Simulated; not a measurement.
LaTl₃, DFT, PBEsol, all-electron LAPW, scalar-relativistic, run on 1 thread of Intel(R) Xeon(R) Processor @ 2.70GHz on a shared host.

The cell comes from COD entry 1538104, which wasn't checked; take it as a given geometry.

Command: `dft run input.yaml --threads 1 --pin off --max-ram 4096MiB --backend cpu --events-out ev --progress --plain --runs-dir out`

```yaml
crystal:
  lattice:
    - [4.799, 0.0, 0.0]
    - [0.0, 4.799, 0.0]
    - [0.0, 0.0, 4.799]
  atoms:
    - { symbol: La, position: [0.0, 0.0, 0.0] }
    - { symbol: Tl, position: [0.0, 0.5, 0.5] }
    - { symbol: Tl, position: [0.5, 0.0, 0.5] }
    - { symbol: Tl, position: [0.5, 0.5, 0.0] }
kpoints:
  mp_grid: { grid: [8, 8, 8] }
  band_path:
    path:
      - [0.0, 0.0, 0.0]
      - [0.0, 0.5, 0.0]
      - [0.5, 0.5, 0.0]
      - [0.0, 0.0, 0.0]
      - [0.5, 0.5, 0.5]
      - [0.0, 0.5, 0.0]
      - [0.5, 0.5, 0.5]
      - [0.5, 0.5, 0.0]
    npoints: 5
scf:
  occupations: { method: fermi_dirac, width: 0.05 }
hamiltonian:
  xc: pbesol
  pseudopotentials: { kind: all_electron, lapw: { basis_error: 0.001 } }
output:
  forces: true
  stress: true
  eigenvalues: true
```

**Question.** How large is the problem that the program sets up?

**Answer.** 35 irreducible k-points, 515 plane waves at Γ, 81 bands.

**Question.** About how long does it take, and how much memory does it use?

**Answer.** 73 s of wall time for 11 SCF iterations, with a peak of 0.6 GiB. Times on shared machines scatter by tens of per cent.

**Question.** And the same cell and mesh by PAW with the default files, asked for forces, stress, eigenvalues, efg and the same band path, on the same hardware?

**Answer.** 11 s, peak memory 0.53 GiB.
